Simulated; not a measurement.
# TbNiC2: single point with PBE

The system is TbNiC2.

```
Tb Ni C
1.0
     3.62166    0.00000    0.00000
     0.00000    2.24204    2.99685
     0.00000   -2.24204    2.99685
Tb Ni C
1 1 2
Direct
  0.00498 0.99736 0.00995
  0.50926 0.59777 0.61417
  0.50395 0.45060 0.15863
  0.48752 0.14980 0.44739
```

The cell comes from a database or a generator and needn't be the stable form of this composition.

The cell isn't the ideal one: atoms moved at random, drawn with an rms of 0.05 Å.

```
Program             : unnamed code
Task                : single point
Functional          : PBE
Potentials or basis : built-in PAW
Cutoff              : 420 eV (not typed: the program's choice for these potentials)
k mesh              : 7 × 7 × 7
Occupations         : fermi-dirac, width 0.05 eV
Spin                : collinear spin, ferromagnetic start
Starting moments    : [6.0, 1.0, 0.0, 0.0] μB
```

```json
{"Pressure": "6.0 GPa", "Band gap on the k mesh": "none (metal or under the smearing width)", "Net moment": "5.88 μB per cell", "Absolute moment": "5.95 μB per cell", "Site moments": "Tb +5.78; Ni +0.04; C -0.01 μB"}
```

Stress tensor (GPa, compression positive):
```
 1.84  0.38  0.47
 0.38 11.40 -0.24
 0.47 -0.24  4.89
```

Levels at points of the mesh, in eV from the Fermi level:
Spin up:
```
           k point  band 23  band 24  band 25  band 26  band 27  band 28
(0.00, 0.00, 0.00)    -2.17    -1.76    -1.28     0.46     0.79     2.37
```
Spin down:
| k point | band 17 | band 18 | band 19 | band 20 | band 21 | band 22 | band 23 | band 24 |
| --- | --- | --- | --- | --- | --- | --- | --- | --- |
| (0.00, 0.00, 0.00) | -1.85 | -1.21 | -0.11 | -0.02 | 0.18 | 0.34 | 0.49 | 0.55 |

It took 3.6 min on 2 threads of Arm Neoverse V2, with other jobs on the host, peak memory 1.7 GiB.

Caveat: the magnetic or orbital state may not be the lowest; spin-orbit coupling is left out, which moves the levels of the heavy elements; without U or exact exchange the f levels are misplaced, which can close gaps and shift moments and volumes. The state reached can hang on the start; a lower one may exist.
